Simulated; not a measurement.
The structure is an experimental refinement, used without relaxation.

NaF: DFT, PBE, PAW with the program's default frozen-core files, scalar-relativistic.

Command: `dft run input.yaml --threads 1 --pin off --max-ram 2048MiB --backend cpu --events-out ev --progress --plain --runs-dir out` The run took about 11 s on 1 thread of a shared machine.

```yaml
crystal:
  lattice:
    - [0.0, 2.3233, 2.3233]
    - [2.3233, 0.0, 2.3233]
    - [2.3233, 2.3233, 0.0]
  atoms:
    - { symbol: Na, position: [0.0, 0.0, 0.0] }
    - { symbol: F, position: [0.5, 0.5, 0.5] }
kpoints:
  mp_grid: { grid: [10, 10, 10] }
  band_path:
    path:
      - [0.0, 0.0, 0.0]
      - [0.5, 0.0, 0.5]
      - [0.625, 0.25, 0.625]
      - [0.375, 0.375, 0.75]
      - [0.0, 0.0, 0.0]
      - [0.5, 0.5, 0.5]
      - [0.5, 0.25, 0.75]
      - [0.5, 0.0, 0.5]
    npoints: 8
scf:
  occupations: { method: fermi_dirac, width: 0.02 }
hamiltonian:
  xc: pbe
  pseudopotentials: { kind: paw }
output:
  forces: true
  stress: true
  eigenvalues: true
  efg: { contact_densities: true }
  populations: true
  bader: true
  dos: { projected: true, de: 0.2, e_range: [-14, 8] }
```

Output:

```
Engine: dft
Pseudopotentials: kind: paw
Pseudopotential: Na, paw, valence charge 9, recommended cutoff 420 eV (normal)
Pseudopotential: F, paw, valence charge 7, recommended cutoff 420 eV (normal)
Functional definition: PBE
  parameter kappa = 0.804
  parameter beta = 0.06672455060314922
  exchange = pbe_x(kappa = kappa, mu = beta*pi^2/3)
  correlation = pbe_c(beta = beta)
Crystal: 2 atoms, lattice volume = 25.081 Å³
Basis set: ecut = 420 eV, 531 PW (Γ), exchange–correlation on 48×48×48 points (8 copies of the dense FFT grid, shifted against one another)
Bands: 12, of which v1, the nominal top of the filled ones, is band 8 counted from 1 (7 counted from 0)
Symmetry: 48 space group operations
Space group: Fm-3m (ITA 225), of the structure as read, at distance tolerance 2.9e-5 Å
k-points: 47 of 1000
Non-local potential: Na, projectors of the file, l = 0: 3, l = 1: 2, l = 2: 1
Non-local potential: F, projectors of the file, l = 0: 2, l = 1: 2, l = 2: 1
PAW form: soft (Blöchl's): semilocal exchange-correlation on the pseudo side does not see the compensation charge
PAW one-centre angular grid: Na, 110 points (default); XC on 64 Gauss nodes
PAW one-centre angular grid: F, 110 points (default); XC on 64 Gauss nodes
Initial density: superposition of atomic densities (neutral atoms: chi_scale 0, normalization atom), corrected by the library's trained network
Initial wavefunctions: pseudopotential atomic-orbital guess
Functional: x = pbe(κ = 0.804, μ = 0.2195149727645171), c = pbe(β = 0.06672455060314922)
SCF iter   1: F=—  HF=-2297.426952 eV  |F-HF|=—  |Δ(HF+E_count)|=         —  Δρ=7.71e-4  dr2=9.80e-5  ethr=1.77e-3  ⟨swp⟩=5.9  Hψ=3196  notcnv=0
preconditioner: auto → none  [insulator: Δε(μ)=6.267 eV  Ē_g=26.340 eV  σ=0.020 eV  W_gap=1.00  n_scr=8 (ndim 8)  ℏωp=27.7 eV  f_vac=0.108  D(μ)=0.00/eV (n_scr^D=0)  ε∞_Penn≈2.1]
SCF iter   2: F=—  HF=-2297.426600 eV  |F-HF|=—  |Δ(HF+E_count)|=   3.53e-4  Δρ=1.04e-3  dr2=1.52e-4  ethr=6.13e-7  ⟨swp⟩=2.3  Hψ=1400  notcnv=0
SCF iter   3: F=—  HF=-2297.426571 eV  |F-HF|=—  |Δ(HF+E_count)|=   2.86e-5  Δρ=3.39e-4  dr2=1.34e-5  ethr=6.13e-7  ⟨swp⟩=2.0  Hψ=692  notcnv=0
SCF iter   4: F=—  HF=-2297.426586 eV  |F-HF|=—  |Δ(HF+E_count)|=   1.45e-5  Δρ=4.66e-5  dr2=1.87e-7  ethr=8.41e-8  ⟨swp⟩=2.5  Hψ=820  notcnv=0
SCF iter   5: F=—  HF=-2297.426587 eV  |F-HF|=—  |Δ(HF+E_count)|=   1.49e-6  Δρ=4.16e-5  dr2=2.92e-7  ethr=1.17e-9  ⟨swp⟩=2.0  Hψ=891  notcnv=0
SCF iter   6: F=-2297.426587 eV  HF=-2297.426587 eV  |F-HF|=3.11e-8  |Δ(HF+E_count)|=   7.85e-8  Δρ=1.41e-5  dr2=3.43e-8  ethr=6.25e-10  ⟨swp⟩=2.4  Hψ=1826  notcnv=0
SCF 1 converged in 6 iterations: F = -2297.426587 eV  dr2 = 3.43e-8
  greatest PAW one-centre occupation: 0.999 electrons in one spin orbital (limit 2), on the Na atom at site 0 (counted from 0), in its partial waves of l = 0
NSCF: frozen V_eff on 57 k-points
SCF converged after 6 iterations
Free energy (F): -2297.426587 eV
Harris-Foulkes:  -2297.426587 eV  (|F-HF|=3.11e-8)
Internal energy: -2297.426587 eV  (E = F + TS)
E sigma→0 (E₀):  -2297.426587 eV
Fermi energy:    4.119210 eV
--- Per-component energies (eV) ---
  E_band       = -234.558709
  E_kinetic    = 329.175390
  E_local      = -1697.786886  (includes V_loc(G=0)·N_el)
  E_nonlocal   = 188.687149
  E_hartree    = 602.608925
  E_xc         = -120.185445
  E_vxc        = -154.163438  (∫ρ·V_xc dr)
  E_paw        = -463.633115  (= ΣΔE_a)
  E_vpaw       = -105.684753  (= ΣTr[D̂ρ^β])
  E_aug_tail   = 0.002015  (compensation charges beyond the density's cutoff)
  E_ewald      = -1136.294620
  E_smearing   = -0.000000  (= −TS)
  E_closure    = -0.000000  (closes the sum)
  Σ components = -2297.426587   (vs F -2297.426587, Δ=0.00e0)
--- Forces (eV/Å), atoms counted from 1 ---
  atom   1  Na    -0.00000000     0.00000000     0.00000000
  atom   2  F      0.00000000    -0.00000000    -0.00000000
  max |Σ_I F_I| component: 1.86e-29 eV/Å
--- Stress (GPa, compression-positive) ---
        1.698515       0.000000       0.000000
       -0.000000       1.698515       0.000000
        0.000000       0.000000       1.698515
  P = ⅓ Tr σ = 1.6985 GPa (16.985 kbar)
--- PAW observables at the nuclei: V_zz in 10²¹ V/m², potentials from the cell's mean, atoms counted from 1 ---
  atom   1  Na V_zz =    +0.000000   η = 0.0000   by run symmetry: forbidden
            electrostatic potential = -976.630943 V   contact ρ = 5904.321540 e/Å³
  atom   2  F  V_zz =    +0.000000   η = 0.0000   by run symmetry: forbidden
            electrostatic potential = -735.345555 V   contact ρ = 3126.170781 e/Å³
--- Band table (eV; the first three rows and the last of 47) ---
  k-point 0: bands = ["-46.1439", "-18.1878", "-18.0092", "-18.0092", "-18.0092", "0.9593", "0.9593", "0.9593", "7.2312", "19.8893", "19.8893", "19.8893"]
  k-point 1: bands = ["-46.1427", "-18.3519", "-18.0103", "-18.0103", "-17.8331", "0.7665", "0.9353", "0.9353", "7.5860", "18.6131", "20.0424", "20.0424"]
  k-point 2: bands = ["-46.1396", "-18.5494", "-18.0133", "-18.0133", "-17.6041", "0.3213", "0.8728", "0.8728", "8.5017", "16.8573", "20.4252", "20.4252"]
  k-point 46: bands = ["-46.1274", "-18.4253", "-18.1154", "-18.0894", "-17.5561", "-0.0304", "0.2334", "0.4130", "14.1035", "14.1640", "15.8085", "18.1090"]
--- Löwdin populations: 2 sites ---
  site symbol       q [e]
     0     Na      8.2051
     1      F      7.7499
  spilling = 0.002814 (of n_electrons = 16.000000)
--- Bader charges: 2 sites ---
  site symbol  charge [e]  shift [e]
     0     Na      0.8789     0.0006
     1      F     -0.8789     0.0006
  estimated error of the sums over rays = 1.6e-4 e
```

populations.tsv:

```
# site	symbol	l	j	q
# orbitals = lowdin
# n_electrons = 16.000000
# spilling = 0.002814
0	Na	0_2S	-	1.978980
0	Na	0_3S	-	0.230315
0	Na	1_2P	-	5.995785
1	F	0_2S	-	1.920502
1	F	1_2P	-	5.829393
```

bader_charges.tsv:

```
# site	symbol	x_ang	y_ang	z_ang	partial_charge_e	electrons	volume_ang3	relative_density_drop	shared_charge_e	partial_wave_shift_e
# quadrature_error_electrons = 1.6e-4
0	Na	0.0000	0.0000	0.0000	0.87886	10.12114	8.09	-	0.87886	0.00058
1	F	2.3233	2.3233	2.3233	-0.87886	9.87886	16.99	-	-0.87886	0.00058
```
